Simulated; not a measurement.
**ScCd: computed DOS**

```cif
data_structure
_symmetry_space_group_name_H-M 'Pm-3m'
_symmetry_Int_Tables_number 221
_cell_length_a 3.5263
_cell_length_b 3.5263
_cell_length_c 3.5263
_cell_angle_alpha 90.000
_cell_angle_beta 90.000
_cell_angle_gamma 90.000
_cell_volume 43.85
loop_
_atom_site_label
_atom_site_type_symbol
_atom_site_symmetry_multiplicity
_atom_site_Wyckoff_symbol
_atom_site_fract_x
_atom_site_fract_y
_atom_site_fract_z
_atom_site_occupancy
Sc1 Sc 1 b 0.50000 0.50000 0.50000 1
Cd1 Cd 1 a 0.00000 0.00000 0.00000 1
```

The runs use the primitive cell with vectors (3.526, 0.000, 0.000), (0.000, 3.526, 0.000), (0.000, 0.000, 3.526) Å, to which the k mesh refers.

Structure from Materials Project entry mp-1211 (possibly hypothetical), not relaxed further.

Spin polarisation is left out, and whether a magnetic state lies lower isn't shown here.

Level of theory: DFT, r2SCAN, all-electron LAPW, scalar-relativistic.

The runs use a Γ-centred 9×9×9 k mesh, Fermi–Dirac smearing of 0.05 eV, basis error target 0.5 meV/atom, no spin polarisation.

Task: Which of the resolved shells contributes most within 0.3 eV of the Fermi level?

Result: Sc 3d, with 83 % of all states there; Sc 4s follows with 1 %.

Task: Where is the centre of the filled Cd 4d states between -14 eV and the top of the filled states?

Result: -8.94 eV from the Fermi level.

Task: Tabulate the density of states.

Result: States per eV and cell, averaged over 0.6 eV, from -9.4 to 1.2 eV, with energies (bin centres) from the Fermi level; empty bins are left out. The partial columns, the largest 4 alone, are projections on Löwdin-orthogonalised atomic shells (those that the program's projection atoms carry: the occupied ones and, for some elements, an empty d or f shell; other empty shells have no column), summed over atoms of an element. Weights on diffuse s and p shells depend on that basis and aren't pure angular character.
```tsv
E (eV)	total	Cd 4d	Sc 3d	Cd 5s	Sc 4s
-9.2	12.36	12.16	0.11	0.03	0.05
-8.6	4.30	4.27	0.02	0.01	0.00
-7.4	0.11	0.00	0.00	0.05	0.06
-6.8	0.22	0.00	0.00	0.10	0.10
-6.2	0.30	0.01	0.01	0.15	0.13
-5.6	0.38	0.01	0.02	0.20	0.14
-5.0	0.56	0.01	0.05	0.33	0.15
-4.4	0.67	0.02	0.11	0.40	0.12
-3.8	0.58	0.01	0.17	0.32	0.05
-3.2	0.47	0.01	0.18	0.18	0.07
-2.6	0.45	0.01	0.16	0.08	0.15
-2.0	0.62	0.01	0.22	0.06	0.23
-1.4	1.58	0.02	0.83	0.06	0.30
-0.8	1.26	0.01	0.76	0.04	0.09
-0.2	1.55	0.02	1.14	0.03	0.03
0.4	1.35	0.01	1.21	0.01	0.01
1.0	2.62	0.02	2.38	0.02	0.07
```

The run behind this (2 atoms in its input) took 6 s on one thread (processor not recorded). The program was a development build.
